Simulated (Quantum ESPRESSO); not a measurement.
Crystal: ZrGeSb.

```
CELL_PARAMETERS angstrom
3.82163 0.00000 0.00000
0.00000 3.82163 0.00000
0.00000 0.00000 8.71515
ATOMIC_POSITIONS crystal
Sb 0.00000 0.50000 0.38833
Sb 0.50000 0.00000 0.61167
Zr 0.00000 0.50000 0.75059
Zr 0.50000 0.00000 0.24941
Ge 0.00000 0.00000 0.00000
Ge 0.50000 0.50000 0.00000
```

The cell comes from a database or a generator and needn't be the stable form of this composition.

* Program: Quantum ESPRESSO 7.5
* Task: single point
* Functional: PBE
* Potentials or basis: SSSP 1.3 efficiency PBE
* Cutoff: 748 eV
* Density cutoff: 5987 eV
* k mesh: 7 × 7 × 3
* Occupations: fermi-dirac, width 0.05 eV
* Spin: no spin polarisation

On this cell: pressure 0.9 GPa; largest force 0.033 eV/Å; band gap on the k mesh none (metal or under the smearing width).

The same run follows on a disturbed copy (atoms moved at random, drawn with an rms of 0.05 Å):

```
Sb Zr Ge
1.0
     3.82163    0.00000    0.00000
     0.00000    3.82163    0.00000
     0.00000    0.00000    8.71515
Sb Zr Ge
2 2 2
Direct
  0.99416 0.50523 0.38332
  0.49821 0.99410 0.61178
  0.99959 0.50135 0.75162
  0.49429 0.01160 0.24534
  0.99451 0.99275 0.99634
  0.48855 0.49828 0.00084
```

Q: What changes?

A: The energy (extrapolated to zero smearing) moves by +5.1 meV/atom; pressure 1.2 GPa; largest force 0.479 eV/Å; band gap on the k mesh none (metal or under the smearing width).

Forces on the atoms (eV/Å):
```
Sb   0.031  0.122  0.213
Sb   0.010  0.226 -0.145
Zr  -0.139 -0.179 -0.331
Zr   0.011 -0.377  0.296
Ge  -0.058  0.165  0.108
Ge   0.146  0.042 -0.142
```

Stress tensor (GPa, compression positive):
```
 1.45 -0.02  0.09
-0.02  1.77 -0.08
 0.09 -0.08  0.26
```

Timing: of two timed runs behind this (PBE single point; inputs of 6 atoms), the shorter needed 3.1 min of wall time and the longer 11 min, on one thread of Arm Neoverse V1. Launch command: `OMP_NUM_THREADS=1 pw.x -in pw.in > pw.out`. The hosts were shared, so the times are rough.
